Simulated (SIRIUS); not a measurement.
**BiClO under changes of volume**

One of the cells (18.491 Å³/atom); the others are scaled copies at fixed shape and fractional positions:

```xyz
6
Lattice="3.8855 0.0000 0.0000 0.0000 3.8855 0.0000 0.0000 0.0000 7.3489" Properties=species:S:1:pos:R:3 pbc="T T T"
Bi    0.0000    1.9428    4.9308
Bi    1.9428    0.0000    2.4181
Cl    1.9428    0.0000    6.2671
Cl    0.0000    1.9428    1.0818
O     1.9428    1.9428    3.6745
O     0.0000    0.0000    3.6745
```

```yaml
Program: SIRIUS 7.12.0
Functional: PBEsol
Potentials_or_basis: PseudoDojo 0.4.1 PBEsol standard (scalar relativistic)
Cutoff: 1152 eV
Density_cutoff: 4606 eV
k_mesh: 7 × 7 × 4
Occupations: fermi-dirac, width 0.05 eV
Spin: no spin polarisation
```

```csv
volume (Å³/atom),energy over the lowest point (meV/atom),pressure (GPa),gap on the mesh (eV),largest force (eV/Å)
17.382,?,?,?,?
17.752,11.37,4.8,2.52,0.720
18.121,3.06,2.4,2.52,0.445
18.491,0.00,0.3,2.51,0.190
18.861,1.63,-1.7,2.51,0.123
19.231,7.48,-3.4,2.49,0.264
19.601,17.09,-4.9,2.48,0.466
```

Q: What does the run at 17.382 Å³/atom give?

A: Energy over the lowest point 25.54 meV/atom; pressure 7.5 GPa; gap on the mesh 2.52 eV; largest force 1.018 eV/Å.

Worked out: A Birch-Murnaghan fit of order 3 (a polynomial in V^(-2/3)) to the other rows has its minimum at 18.54 Å³/atom with B0 = V·E''(V) = 101 GPa and B' = 4.6 at fixed shape and positions, which overstates the stiffness. It gives 25.58 meV/atom at 17.382 Å³/atom, against the run's 25.54, and -dE/dV = 7.5 GPa, against 7.5. A parabola through the other rows of the gap, of slope 0.191 eV per unit of ln V there, extrapolates to 2.52 eV, against the run's 2.52.

Energies are extrapolated to zero smearing.

Caveats: spin-orbit coupling is left out, which as a rule narrows the gap of such compounds by several tenths of an eV; an odd mesh through Γ misses points on the zone boundary, where band edges often lie; forces of over 1 eV/Å show positions far from the minimum, so gaps and moduli don't describe the material at rest (some runs).

Cost: 7 timed runs behind this (PBEsol single point; inputs of 6 atoms) took 63 to 77 s of wall time each (median 69 s), on 4 threads of Intel Xeon 6975P-C (Granite Rapids). The hosts were shared, so the times are rough.
